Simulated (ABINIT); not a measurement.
YN in ABINIT: the effect of functional

YN:

```xyz
2
Lattice="0.0000 2.6480 2.6480 2.6480 0.0000 2.6480 2.6480 2.6480 0.0000" Properties=species:S:1:pos:R:3 pbc="T T T"
Y     0.0000    0.0000    0.0000
N     1.3240    1.3240    1.3240
```

The cell comes from a database or a generator and needn't be the stable form of this composition.

Alike in all runs:

```yaml
Program: ABINIT 10.8.3 (patched build)
Task: band structure
k_mesh: 9 × 9 × 9
Occupations: fermi-dirac, width 0.05 eV
Spin: no spin polarisation
```

Task: One run gave: gap on the mesh 2.46 eV. Which functional did it use?
A. PBEsol
B. TB-mBJ
C. r2SCAN
D. PBE
E. LDA

Result: C.

| functional | potentials or basis | cutoff | gap on the mesh (eV) |
| --- | --- | --- | --- |
| PBE | JTH PAW PBE v2.0 | 707 eV | 2.10 |
| LDA | JTH PAW LDA v2.0 | 707 eV | 2.01 |
| PBEsol | JTH PAW PBE v2.0 | 707 eV | 2.00 |
| r2SCAN | JTH PAW PBE v2.0 | 844 eV | 2.46 |
| TB-mBJ | JTH PAW LDA v2.0 | 844 eV | 3.53 |

Caveats: the constant c of TB-mBJ comes from the pseudo density here, which moves gaps by up to 0.3 eV between sets of potentials (some runs).

A k mesh can miss the band edges.

Wall-clock times with 2 atoms in the input: LDA band structure, 31 s; PBE band structure, 32 s; PBEsol band structure, 34 s; r2SCAN band structure, 2 min; TB-mBJ band structure, 4 min. They ran on one thread of AMD EPYC 9R45 (Zen 5). The times give a sense of scale, and aren't a controlled comparison. The hosts were shared, so the times are rough.
